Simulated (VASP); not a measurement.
Input of a VASP 6.6.1 run:

INCAR

```
SYSTEM = SiRu
  PREC = Accurate
  ENCUT = 520
  EDIFF = 1E-6
  ISMEAR = 0
  SIGMA = 0.15
  LREAL = .FALSE.
  LASPH = .TRUE.
  NELM = 100
  ALGO = Fast
  ISIF = 2
  LWAVE = .FALSE.
  LCHARG = .FALSE.
  NBANDS = 16
```

Contents of KPOINTS:

```
Automatic mesh
0
G
  18 18 18
  0 0 0
```

Contents of POSCAR:

```
SiRu
1.0
    2.9528037532     -0.3159826895     -0.3159826895
   -0.3159826895      2.9528037532     -0.3159826895
   -0.3159826895     -0.3159826895      2.9528037532
Si Ru
1 1
Direct
    0.5000000000      0.5000000000      0.5000000000
    0.0000000000      0.0000000000      0.0000000000
```

Potentials or basis: VASP PAW LDA potentials, release 64 (Si, Ru_pv).

Launch:

```sh
$ cat potpaw_LDA.64/Si/POTCAR potpaw_LDA.64/Ru_pv/POTCAR > POTCAR
$ mpirun -np 1 vasp_std > vasp.out
```

Task: Estimate the band gap on the k mesh.

Result: None (metal or under the smearing width).

Task: What does it give for the pressure?

Result: 42.2 GPa.

Stress tensor (GPa, compression positive):
```
42.18 65.57 65.57
65.57 42.18 65.57
65.57 65.57 42.18
```

Caveat: the pressure on the cell as given is tens of GPa.

The LDA single point behind this (2 atoms in its input) took 2 min of wall time on one MPI rank of Intel Xeon Platinum 8488C (Sapphire Rapids). The host was shared with other jobs.
